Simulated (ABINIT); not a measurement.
## MnPd in ABINIT: the effect of functional

MnPd:

```
Pd Mn
1.0
     2.87700    0.00000    0.00000
     0.00000    2.87700    0.00000
     0.00000    0.00000    3.58500
Pd Mn
1 1
Direct
  0.50000 0.50000 0.50000
  0.00000 0.00000 0.00000
```

Alike in all runs:

- Program: ABINIT 10.8.3 (patched build)
- Task: single point
- Potentials or basis: JTH PAW PBE v2.0
- Cutoff: 844 eV
- k mesh: 7 × 7 × 6
- Occupations: fermi-dirac, width 0.05 eV
- Spin: collinear spin, ferromagnetic start
- Starting moments: [0.0, 4.0] μB

Question: One run gave: pressure 6.4 GPa. Which functional did it use?
A. PBEsol
B. BLYP
C. LDA
D. revPBE
E. AM05

Answer: D.

```tsv
functional	pressure (GPa)
LDA	-9.6
PBEsol	-4.0
RPBE	7.6
BLYP	10.6
AM05	-4.2
revPBE	6.4
```

Caveats: the PAW data sets were made with another functional, which shifts forces and pressure a little.

Runs at the PBE level aren't shown here.

Run times: 6 timed runs behind this (inputs of 2 atoms) took 2 to 2.9 min of wall time each (median 2.1 min), on one thread of Intel Xeon 6975P-C (Granite Rapids). The hosts were shared with other jobs.
